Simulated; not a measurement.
BaF2 (Frankdicksonite):

```
Ba F
1.0
     0.00000    3.10005    3.10005
     3.10005    0.00000    3.10005
     3.10005    3.10005    0.00000
Ba F
1 2
Direct
  0.00000 0.00000 0.00000
  0.75000 0.75000 0.75000
  0.25000 0.25000 0.25000
```

Program: an electronic-structure code. Alike in all runs: potentials or basis built-in PAW; cell as given; cutoff (eV) 420. Hardware: 2 threads of AMD EPYC 9R45 96-Core Processor (Zen 5), with other jobs on the host.

Task: Order these runs on this cell by their wall time, lowest first.
A. task Born charges and dielectric tensor; level PBEsol; spin off; k mesh 8 × 8 × 8; smearing fixed
B. task optical spectrum; level revPBE+D3(BJ); spin SOC, no magnetisation; k mesh 6 × 6 × 6; smearing fermi-dirac 0.02 eV; broadening 0.2 eV
C. task single point; level PBE; spin off; k mesh 8 × 8 × 8; smearing gaussian 0.024 eV

Result: C (0.49 s), A (4.2 s), B (23 s).

Caveats: spectra need much finer meshes, so this one isn't converged (some runs); independent-particle spectra lack excitons (some runs).
